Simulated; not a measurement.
# LaSe: stress in a strained cell

Aim: deform LaSe (z strained by +4 % at fixed volume) and compute stress, forces and field gradients with LAPW, PAW and all-electron datasets made for the crystal.

Method: DFT r²SCAN, scalar-relativistic.

**1. Starting point**

It takes space group Fm-3m (No. 225, cubic). Conventional cell: a = 6.103 Å, b = 6.103 Å, c = 6.103 Å, α = 90.00°, β = 90.00°, γ = 90.00°. La (site symmetry m-3m) is surrounded by 6 Se at 3.05 Å. Around Se (site symmetry m-3m) lie 6 La at 3.05 Å.

Coordinates:

```cif
data_structure
_symmetry_space_group_name_H-M 'Fm-3m'
_symmetry_Int_Tables_number 225
_cell_length_a 6.1029
_cell_length_b 6.1029
_cell_length_c 6.1029
_cell_angle_alpha 90.000
_cell_angle_beta 90.000
_cell_angle_gamma 90.000
_cell_volume 227.30
loop_
_atom_site_label
_atom_site_type_symbol
_atom_site_symmetry_multiplicity
_atom_site_Wyckoff_symbol
_atom_site_fract_x
_atom_site_fract_y
_atom_site_fract_z
_atom_site_occupancy
La1 La 4 a 0.00000 0.00000 0.00000 1
Se1 Se 4 b 0.50000 0.00000 0.00000 1
```

The file gives the conventional cell by its symmetry; the runs use the cell typed in the input.

Atoms are numbered in the order of the input: La1, Se2.

**2. After the deformation**

Space group Fm-3m before, I4/mmm after.

**3. LAPW, all electrons**

input.yaml

```yaml
crystal:
  lattice:
    - [0.0, 2.9921880566, 3.1735028601]
    - [2.9921880566, 0.0, 3.1735028601]
    - [2.9921880566, 2.9921880566, 0.0]
  atoms:
    - { symbol: La, position: [0.0, 0.0, 0.0] }
    - { symbol: Se, position: [0.5, 0.5, 0.5] }
kpoints:
  mp_grid: { grid: [12, 12, 12] }
scf:
  occupations: { method: fermi_dirac, width: 0.08 }
hamiltonian:
  xc: r2scan
  pseudopotentials: { kind: all_electron, lapw: { basis_error: 0.0005 } }
output:
  forces: true
  stress: true
  eigenvalues: true
```

Command:

```console
dft run input.yaml --threads 1 --pin off --max-ram 2048MiB --backend cpu --events-out ev --progress --plain --runs-dir out
```

What it wrote, cut to the lines that bear on the results:

```text
LAPW: plane waves up to 7.117 Å⁻¹, error target 5.0e-4 eV per atom; small_component_spin mean_spin; Se in spheres of 1.472 Å, 24 of its electrons in bands, Dirac shells []; La in spheres of 1.520 Å, 29 of its electrons in bands, Dirac shells []
[...]
Pseudopotentials: kind: all_electron
Pseudopotential: La, LAPW, valence charge 29, Koelling and Harmon's equation, gaussian nucleus
Pseudopotential: Se, LAPW, valence charge 24, Koelling and Harmon's equation, gaussian nucleus
Functional definition: r2SCAN
[...]
Crystal: 2 atoms, lattice volume = 56.826 Å³
Basis set: ecut = 192.9676144687072 eV, 339 PW (Γ), exchange–correlation at level 3
Bands: 32, of which v1, the nominal top of the filled ones, is band 27 counted from 1 (26 counted from 0)
Symmetry: 16 space group operations
Space group: I4/mmm (ITA 139), of the structure as read, at distance tolerance 3.8e-5 Å
k-points: 163 of 1728
[...]
SCF iter   1: F=—  HF=-297278.512291 eV  |F-HF|=—  |Δ(HF+E_count)|=         —  Δρ=1.88e-2  dr2=4.46e-1  dr2_τ=7.47e-2  ethr=8.42e-4  ⟨swp⟩=2.0  Hψ=32944  notcnv=0
[...]
the basis was enlarged: its passes take 4.3 MiB over the memory plan, 1 of 1 planned eigensolver slots
[...]
SCF iter  10: F=-297278.575565 eV  HF=-297278.575565 eV  |F-HF|=1.38e-8  |Δ(HF+E_count)|=   4.43e-8  Δρ=7.19e-6  dr2=4.54e-8  dr2_τ=1.82e-8  ethr=8.61e-10  ⟨swp⟩=3.0  Hψ=16538  notcnv=0
[...]
SCF converged after 10 iterations
Free energy (F): -297278.575565 eV
[...]
E sigma→0 (E₀):  -297278.564140 eV
Entropy (-TS):   -0.022850 eV (-11.425 meV/atom)
Fermi energy:    14.345126 eV
[...]
--- Forces (eV/Å), atoms counted from 1 ---
  atom   1  La     0.00000000     0.00000000    -0.00000000
  atom   2  Se    -0.00000000     0.00000000    -0.00000000
[...]
--- Stress (GPa, compression-positive) ---
        3.640323       0.000000       0.000000
        0.000000       3.640323       0.000000
        0.000000       0.000000      -4.793118
  P = ⅓ Tr σ = 0.8292 GPa (8.292 kbar)
--- Band table (eV; the first three rows and the last of 163) ---
[...]
```

Wall time 28 s (1 thread, shared host).

Read from it: pressure 0.83 GPa; no gap.

**4. Frozen-core PAW**

input.yaml: that of step 3 with these lines changed.

```diff
@@ -14,3 +14,3 @@
   xc: r2scan
-  pseudopotentials: { kind: all_electron, lapw: { basis_error: 0.0005 } }
+  pseudopotentials: { kind: paw }
 output:
@@ -19 +19,2 @@
   eigenvalues: true
+  efg: { contact_densities: true }
```

Command:

```console
dft run input.yaml --threads 1 --pin off --max-ram 2048MiB --backend cpu --events-out ev --progress --plain --runs-dir out
```

What it wrote, cut to the lines that bear on the results:

```text
La: output.efg is read without spin–orbit coupling, which moves field gradients at and beside such atoms by some per cent and up to a factor of two; PAW files take it under magnetization.noncollinear and magnetization.spin_orbit
[...]
Pseudopotentials: kind: paw
Pseudopotential: La, paw, valence charge 11, recommended cutoff 500 eV (meta_gga)
Pseudopotential: Se, paw, valence charge 16, recommended cutoff 500 eV (meta_gga)
[... 1 set-up line as earlier in the session ...]
[...]
Crystal: 2 atoms, lattice volume = 56.826 Å³
Basis set: ecut = 500 eV, 1435 PW (Γ), exchange–correlation on 128×128×128 points (64 copies of the dense FFT grid, shifted against one another)
Bands: 18, of which v1, the nominal top of the filled ones, is band 14 counted from 1 (13 counted from 0)
[... 2 set-up lines as earlier in the session ...]
[...]
  atom   1  La    -0.00000000     0.00000000     0.00000000
  atom   2  Se     0.00000000    -0.00000000    -0.00000000
[...]
--- Stress (GPa, compression-positive) ---
        3.620399       0.000000       0.000000
        0.000000       3.620399       0.000000
        0.000000       0.000000      -4.805226
  P = ⅓ Tr σ = 0.8119 GPa (8.119 kbar)
--- PAW observables at the nuclei: V_zz in 10²¹ V/m², potentials from the cell's mean, atoms counted from 1 ---
  atom   1  La V_zz =    +8.564532   η = 0.0000   by run symmetry: allowed
            electrostatic potential = -9874.923542 V   contact ρ = 2245780.854587 e/Å³
  atom   2  Se V_zz =    +5.178177   η = 0.0000   by run symmetry: allowed
            electrostatic potential = -4714.644264 V   contact ρ = 262647.867384 e/Å³
--- Band table (eV; the first three rows and the last of 163) ---
  k-point 0: bands = ["-37.4156", "-37.4040", "-37.4040", "-37.4018", "-37.3917", "-22.5175", "-5.6938", "-5.6938", "-5.6771", "-2.7859", "8.6308", "8.8273", "8.8273", "11.9126", "12.4102", "12.4102", "12.6561", "13.3016"]
[...]
```

It took 12 s on 1 thread, shared host.

Result: pressure 0.81 GPa; no gap; Vzz La1 8.56 (η = 0.00), Se2 5.18 (η = 0.00) (10²¹ V/m²).

**5. All-electron PAW on datasets made for the crystal**

input.yaml: that of step 4 with these lines changed.

```diff
@@ -14,3 +14,3 @@
   xc: r2scan
-  pseudopotentials: { kind: paw }
+  pseudopotentials: { kind: all_electron, datasets: crystal }
 output:
```

Command:

```console
dft run input.yaml --threads 1 --pin off --max-ram 2048MiB --backend cpu --events-out ev --progress --plain --runs-dir out
```

What it wrote, cut to the lines that bear on the results:

```text
[...]
band count auto-derived: 22 (N_el = 17.0; filled up to band 9; 13 by the electrons, moments and atoms)
La: output.efg is read without spin–orbit coupling, which moves field gradients at and beside such atoms by some per cent and up to a factor of two; PAW files take it under magnetization.noncollinear and magnetization.spin_orbit
[...]
[... 1 set-up line as earlier in the session ...]
Pseudopotential: La, paw, valence charge 11, recommended cutoff 260 eV (normal), Koelling and Harmon's equation, gaussian nucleus
Pseudopotential: Se, paw, valence charge 6, recommended cutoff 260 eV (normal), Koelling and Harmon's equation, gaussian nucleus
[... 1 set-up line as earlier in the session ...]
[...]
Crystal: 2 atoms, lattice volume = 56.826 Å³
Basis set: ecut = 260 eV, 549 PW (Γ), exchange–correlation on 96×96×90 points (27 copies of the dense FFT grid, shifted against one another)
[...]
  atom   1  La    -0.00000000     0.00000000     0.00000000
  atom   2  Se     0.00000000     0.00000000     0.00000000
[...]
--- Stress (GPa, compression-positive) ---
        3.644433       0.000000       0.000000
        0.000000       3.644433       0.000000
        0.000000       0.000000      -4.794623
  P = ⅓ Tr σ = 0.8314 GPa (8.314 kbar)
--- PAW observables at the nuclei: V_zz in 10²¹ V/m², potentials from the cell's mean, atoms counted from 1 ---
  atom   1  La V_zz =    +8.662103   η = 0.0000   by run symmetry: allowed
            electrostatic potential = -9875.492170 V   contact ρ = 2242677.676789 e/Å³
  atom   2  Se V_zz =    +5.241107   η = 0.0000   by run symmetry: allowed
            electrostatic potential = -4714.731054 V   contact ρ = 262537.207664 e/Å³
--- Band table (eV; the first three rows and the last of 163) ---
  k-point 0: bands = ["-20.2961", "-3.4745", "-3.4745", "-3.4564", "-0.5656", "10.8491", "11.0456", "11.0456", "14.1295", "14.6273", "14.6273", "14.8732", "15.5179", "15.6540", "16.1031", "16.2491", "16.2693", "16.2693", "16.6107", "16.7360"]
[...]
```

Run time: 29 s. Hardware: 1 thread, shared host.

In short: pressure 0.83 GPa; no gap; Vzz La1 8.66 (η = 0.00), Se2 5.24 (η = 0.00) (10²¹ V/m²).

**6. Side by side**

Stress (GPa, compression positive):

```
          method    xx    yy     zz    yz    xz    xy
            LAPW  3.64  3.64  -4.79  0.00  0.00  0.00
             PAW  3.62  3.62  -4.81  0.00  0.00  0.00
crystal datasets  3.64  3.64  -4.79  0.00  0.00  0.00
```

```
          method  pressure (GPa)  Vzz La1 (10²¹ V/m²)  Vzz Se2 (10²¹ V/m²)  SCF cycles, all passes  time
            LAPW            0.83                    –                    –                      10  28 s
             PAW            0.81                 8.56                 5.18                       7  12 s
crystal datasets            0.83                 8.66                 5.24                      10  29 s
```

**7. Outcome**

| quantity | value |
| --- | --- |
| pressure | LAPW 0.83, PAW 0.81, crystal datasets 0.83 GPa |
| largest shear or deviatoric stress (LAPW) | 5.62 GPa |

**Reading.** The largest part of the stress beyond the pressure is 5.62 GPa in size, in the zz component; the atoms are carried along and not relaxed. No run of the undeformed cell stands beside it, so the pressure holds what the given cell had before the change. PAW: stress within 0.02 GPa of LAPW. Crystal datasets: stress within 0.01 GPa of LAPW. Spin-orbit coupling is left out, though the cell holds La; in elements this heavy it can shift bands and gaps by tenths of an eV.
